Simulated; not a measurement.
# ZnNi on a mismatched substrate

Theory: DFT PBE, scalar-relativistic, plane waves, PAW. Run with 420 eV cutoff, 16×16×12 k-mesh, Gaussian smearing of 0.10 eV, no spin polarisation.

Starting point, cell and atoms relaxed:

```xyz
2
Lattice="2.7134 0.0000 0.0000 0.0000 2.7134 0.0000 0.0000 0.0000 3.2796" Properties=species:S:1:pos:R:3 pbc="T T T"
Zn    1.3567    1.3567    1.6398
Ni    0.0000    0.0000    0.0000
```

The a-b plane is strained alike in both directions, as on a substrate, while c and the atoms relax within the symmetry that the strain leaves. Stress is positive in compression; energies are free energies at the smearing used, per atom. In a metal the modulus and the response of c depend on the k mesh and the smearing, and in simple metals such as Al they can be off by tens of per cent.

| strain (%) | c (Å) | σ in plane (GPa) | ΔE (meV/atom) |
| --- | --- | --- | --- |
| -3.0 | 3.4326 | 3.78 | 7.79 |
| -2.0 | 3.3828 | 2.27 | 3.18 |
| -1.0 | 3.3321 | 1.00 | 0.74 |
| +0.0 | 3.2796 | 0.00 | 0.00 |
| +1.0 | 3.2290 | -1.00 | 0.77 |
| +2.0 | 3.1791 | -1.88 | 3.01 |
| +3.0 | 3.1240 | -2.30 | 6.20 |

Problem. Get the biaxial modulus twice, from the stresses and from the energies of the innermost pair.

Solution. From stress: M = −Δσ/Δε = (1.00 − (-1.00)) / 0.020 = 100 GPa. Two in-plane directions each store σε/2, so the energy density is Mε²: M = (mean ΔE)/(V ε²) = 0.75 meV / (12.073 Å³ × 0.010²) × 0.16022 GPa Å³/meV = 100 GPa. The two agree.

Problem. How well does Mε², with M from the stresses, predict the outermost points?

Solution. 6.8 meV predicted against 7.8 computed at -3.0 %; 6.8 meV predicted against 6.2 computed at +3.0 %. Compression costs more than stretching, the usual sign of bonds that stiffen as they shorten.

Problem. How does c respond, and up to what thickness can a film with 1 % or 2 % misfit stay coherent on a thick substrate?

Solution. c answers with ε_c = −1.57 ε. In an isotropic solid that ratio is 2ν/(1 − ν), so ν = r/(2 + r) = 0.44. A film of thickness h stores Mε²h per area, 10.0 mJ/m² per nm at 1 %. The Matthews–Blakeslee balance for pure edge misfit dislocations, h = b/(8πf(1 + ν)) × (ln(h/b) + 1), with b taken as the in-plane vector a = 2.71 Å, solved by iteration, gives 2.4 nm at f = 1 % and 0.8 nm at 2 %. This is an isotropic estimate in which the moduli cancel; the real Burgers vector, glide system, anisotropy and slow kinetics can shift it by a factor of a few, mostly upward.

Wall-clock times with 2 atoms in the input, where recorded: PBE single point, 7.3 s; PBE cell relaxation (6 runs), 17 to 23 s each. They ran on one thread (processor not recorded). This isn't a like-for-like benchmark. The program was a development build.
